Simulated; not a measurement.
The following input was run with an electronic-structure code.

```yaml
crystal:
  lattice:
    - [3.1253729665, -0.0393174752, 0.1186239974]
    - [-1.5967364156, 2.7656483118, -1.54162e-05]
    - [0.289586391, 0.1671493245, 7.014459035]
  atoms:
    - { symbol: Mg, position: [0.0319187515, 0.0159593757, -0.0032758725] }
    - { symbol: Zn, position: [0.3672604183, 0.6836302091, 0.6796608308] }
    - { symbol: Zn, position: [0.6454391694, 0.3227195847, 0.3432291072] }
    - { symbol: O, position: [0.3031839101, 0.651591955, 0.166085145] }
    - { symbol: O, position: [0.6577998825, 0.3288999412, 0.8247814974] }
    - { symbol: O, position: [-0.0056021317, -0.0028010658, 0.4895192921] }
basis:
  ecutwfc: 420
kpoints:
  mp_grid: { grid: [12, 12, 4] }
hamiltonian:
  xc: pbe
scf:
  occupations: { method: gaussian, width: 0.02 }
output:
  forces: true
  stress: true
  eigenvalues: true
  populations: true
```

It can be run as
```bash
dft run input.yaml --threads 1 --pin off --backend cpu --events-out ev --progress --plain --runs-dir out  # memory cap (--max-ram) not shown
```

Theory: DFT PBE, scalar-relativistic, plane waves, PAW.

Part of what the program printed, abridged:

```
Warning: 1 symmetry operations that the atoms keep within the bar at which the run's group was sought (crystal.symmetry.tolerance 1.0e-5, or twice it) were not taken beside the 1 unitary ones that the detection took (of a slab, those that keep its plane). ...
Pseudopotentials: kind: paw
Pseudopotential: Mg, paw, valence charge 10, recommended cutoff 420 eV (normal)
Pseudopotential: Zn, paw, valence charge 12, recommended cutoff 420 eV (normal)
Pseudopotential: O, paw, valence charge 6, recommended cutoff 420 eV (normal)
Functional definition: PBE
Crystal: 6 atoms, lattice volume = 60.064 Å³
Basis set: ecut = 420 eV, 1169 PW (Γ), exchange–correlation on 48×48×96 points (8 copies of the dense FFT grid, shifted against one another)
Bands: 32, of which v1, the nominal top of the filled ones, is band 26 counted from 1 (25 counted from 0)
Symmetry: 1 space group operations
Space group: P1 (ITA 1), of the structure as read, at distance tolerance 3.9e-5 Å
k-points: 292 of 576 (time reversal used)
Initial density: superposition of atomic densities (neutral atoms: chi_scale 0, normalization atom), corrected by the library's trained network
Initial wavefunctions: pseudopotential atomic-orbital guess
Functional: x = pbe(κ = 0.804, μ = 0.21951497), c = pbe(β = 0.06672455)
SCF iter   1: F=—  HF=-10266.709509 eV  |F-HF|=—  |Δ(HF+E_count)|=         —  Δρ=1.43e-3  dr2=1.74e-3  ethr=1.77e-3  ⟨swp⟩=6.1  Hψ=41926  notcnv=0
SCF iter   2: F=—  HF=-10266.709459 eV  |F-HF|=—  |Δ(HF+E_count)|=   4.92e-5  Δρ=7.90e-4  dr2=7.50e-4  ethr=3.34e-6  ⟨swp⟩=2.6  Hψ=19487  notcnv=0  defer=178
SCF iter   3: F=—  HF=-10266.709463 eV  |F-HF|=—  |Δ(HF+E_count)|=   3.54e-6  Δρ=3.38e-4  dr2=5.91e-5  ethr=1.44e-6  ⟨swp⟩=2.8  Hψ=15661  notcnv=0  defer=178
SCF iter   4: F=—  HF=-10266.709443 eV  |F-HF|=—  |Δ(HF+E_count)|=   1.97e-5  Δρ=1.49e-4  dr2=1.61e-5  ethr=1.14e-7  ⟨swp⟩=2.0  Hψ=15979  notcnv=0  defer=178
SCF iter   5: F=—  HF=-10266.709440 eV  |F-HF|=—  |Δ(HF+E_count)|=   2.75e-6  Δρ=6.45e-5  dr2=3.18e-6  ethr=3.09e-8  ⟨swp⟩=2.0  Hψ=16197  notcnv=0  defer=178
SCF iter   6: F=—  HF=-10266.709440 eV  |F-HF|=—  |Δ(HF+E_count)|=   8.42e-7  Δρ=2.68e-5  dr2=4.32e-7  ethr=6.12e-9  ⟨swp⟩=2.0  Hψ=14352  notcnv=0  defer=178
SCF iter   7: F=-10266.709440 eV  HF=-10266.709440 eV  |F-HF|=2.41e-8  |Δ(HF+E_count)|=   8.82e-8  Δρ=8.14e-6  dr2=3.32e-8  ethr=1.92e-10  ⟨swp⟩=7.4  Hψ=40663  notcnv=0
SCF 1 converged in 7 iterations: F = -10266.709440 eV  dr2 = 3.32e-8
SCF converged after 7 iterations
Free energy (F): -10266.709440 eV
Harris-Foulkes:  -10266.709440 eV  (|F-HF|=2.41e-8)
Internal energy: -10266.709440 eV  (E = F + TS)
E sigma→0 (E₀):  -10266.709440 eV
Fermi energy:    9.946171 eV
--- Per-component energies (eV) ---
  E_band       = -159.960223
  E_kinetic    = 867.073682
  E_local      = -5163.486208  (includes V_loc(G=0)·N_el)
  E_nonlocal   = 1481.038892
  E_hartree    = 2014.124580
  E_xc         = -524.921194
  E_vxc        = -424.540778  (∫ρ·V_xc dr)
  E_paw        = -4433.908410  (= ΣΔE_a)
  E_vpaw       = -948.295218  (= ΣTr[D̂ρ^β])
  E_aug_tail   = 0.006484  (compensation charges beyond the density's cutoff)
  E_ewald      = -4506.637267
  E_smearing   =  0.000000  (= −TS)
--- Forces (eV/Å), atoms counted from 1 ---
  atom   1  Mg    -0.66883274    -0.38614730     1.49652760
  atom   2  Zn    -0.13897753    -0.08027851    -1.14550668
  atom   3  Zn     0.50729094     0.29287652    -0.64099148
  atom   4  O      0.15092102     0.08714389    -1.20685074
  atom   5  O      0.56004227     0.32335565     0.52191598
  atom   6  O     -0.41043888    -0.23694721     0.97484781
--- Stress (GPa, compression-positive) ---
       -1.677777      -0.205010      -5.259923
       -0.205010      -1.443058      -3.035500
       -5.259922      -3.035499      12.465783
  P = ⅓ Tr σ = 3.1150 GPa (31.150 kbar)
--- Band table (eV; the first three rows and the last of 292) ---
  k-point 0: bands = ["-64.5661", "-31.3514", "-31.3089", "-31.2852", "-9.2512", "-8.2402", "-7.5217", "2.9438", "3.2222", "3.3729", "3.8252", "4.0374", "4.0765", "4.2519", "4.2557", "4.8830", "4.9222", "5.3511", "6.0228", "7.4315", "7.6600", "8.0745", "8.3329", "8.5286", "8.9428", "9.2391", "10.6533", "13.8804", "14.5650", "19.9338", "20.4393", "20.7298"]
  k-point 1: bands = ["-64.5661", "-31.3514", "-31.3089", "-31.2852", "-9.2075", "-8.3683", "-7.4293", "2.7183", "3.2466", "3.3683", "3.9427", "4.0813", "4.0938", "4.2596", "4.2598", "4.8858", "4.9212", "5.5105", "6.1555", "7.3559", "7.6302", "7.8908", "8.1701", "8.3781", "8.9243", "9.2256", "11.3010", "13.4685", "14.5710", "19.7043", "20.5758", "21.2277"]
  k-point 2: bands = ["-64.5661", "-31.3514", "-31.3089", "-31.2852", "-9.1539", "-8.4890", "-7.3544", "2.5616", "3.2490", "3.3635", "3.9773", "4.0858", "4.1764", "4.2641", "4.2642", "4.8876", "4.9201", "5.6510", "6.6461", "6.9573", "7.4092", "7.6027", "8.2181", "8.4232", "8.9032", "9.2103", "12.1491", "12.7746", "14.5540", "19.6285", "20.4565", "21.8720"]
  k-point 291: bands = ["-64.5637", "-31.3464", "-31.3371", "-31.2965", "-8.3989", "-7.7248", "-7.1839", "2.2232", "3.3365", "3.5543", "3.6041", "3.8577", "4.1920", "4.3636", "4.4473", "4.6033", "5.0048", "5.1111", "5.2837", "5.7039", "6.3115", "6.7537", "7.1364", "7.4782", "8.8281", "9.2078", "14.5849", "14.9060", "16.0410", "18.4943", "18.7552", "19.8158"]
--- Löwdin populations: 6 sites ---
  site symbol q [e]
     0     Mg      8.4836
     1     Zn     10.6090
     2     Zn     10.5927
     3      O      7.2968
     4      O      7.2994
     5      O      7.2343
  spilling = 0.009311 (of n_electrons = 52.000000)
```

The run converged.

Run time: the PBE single point behind this (6 atoms in its input) needed 60 s of wall time on one thread (processor not recorded). The program was a development build.
